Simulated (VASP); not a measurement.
**Fe: equation of state with PBE**

Crystal: Fe.

```
CELL_PARAMETERS angstrom
2.41537 0.00000 0.00000
1.20126 2.35867 0.00000
0.00726 -0.00016 4.27309
ATOMIC_POSITIONS crystal
Fe 0.13700 0.22948 0.25000
Fe 0.86300 0.77052 0.75000
```

This isn't the form of Fe at room conditions, which is bcc.

```
Program             : VASP 6.6.1
Task                : equation of state
Functional          : PBE
Potentials or basis : VASP PAW PBE potentials, release 64 (Fe)
Cutoff              : 520 eV
k mesh              : 12 × 11 × 6
Occupations         : fermi-dirac, width 0.05 eV
Spin                : collinear spin, ferromagnetic start
Starting moments    : [3.0, 3.0] μB
```

```json
{
  "Equilibrium volume": "11.89 Å³/atom",
  "Bulk modulus at fixed shape and positions": "145 GPa",
  "Pressure derivative of the bulk modulus": "4.3 (rough: it moves with the points fitted)"
}
```

Energy against volume, from the lowest point:
```csv
volume (Å³/atom),energy (meV/atom)
11.442,8.13
11.685,1.56
11.929,0.00
12.172,2.93
12.415,9.72
12.659,20.06
12.902,33.76
```

All runs of the series together: 32 min on 1 thread of Intel(R) Xeon(R) Platinum 8559C (Emerald Rapids), on a shared host.

Caveat: the cell was scaled at fixed shape and fractional positions, which overstates the stiffness of a crystal with free parameters, most of all of layers and chains.
